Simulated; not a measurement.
# MnRh: the effect of functional

Crystal: MnRh.

```xyz
2
Lattice="2.7222 0.0000 0.0000 0.0000 2.7222 0.0000 0.0000 0.0000 3.4873" Properties=species:S:1:pos:R:3 pbc="T T T"
Rh    1.3611    1.3611    1.7437
Mn    0.0000    0.0000    0.0000
```

The cell isn't the ideal one: volume scaled by 0.94.

Alike in all runs:

| Property | Result |
| --- | --- |
| Program | unnamed code |
| Task | single point |
| Potentials or basis | built-in PAW |
| k mesh | 10 × 10 × 8 |
| Occupations | fermi-dirac, width 0.05 eV |
| Spin | collinear spin, ferromagnetic start |
| Starting moments | [0.6, 4.0] μB |

```tsv
functional	cutoff	pressure (GPa)	moment (μB)
LDA	420 eV (not typed: the program's choice for these potentials)	-18.1	1.72
PBEsol	420 eV (not typed: the program's choice for these potentials)	0.8	2.95
r2SCAN	500 eV (not typed: the program's choice for these potentials)	?	?
```

What does the run with functional r2SCAN give?

Pressure 17.0 GPa; moment 3.82 μB.

Caveats: the PAW data sets come from PBE, with cores solved anew for the run's functional, which leaves a small shift of forces and pressure; the magnetic or orbital state may not be the lowest (some runs).

Wall time of the runs with 2 atoms in the input: PBEsol single point, 22 s; r2SCAN single point, 40 s; LDA single point, 54 s. They ran on one thread of Intel Xeon at 2.3 GHz. Each time covers all that its run computed. The hosts were shared with other jobs. The program was a development build.
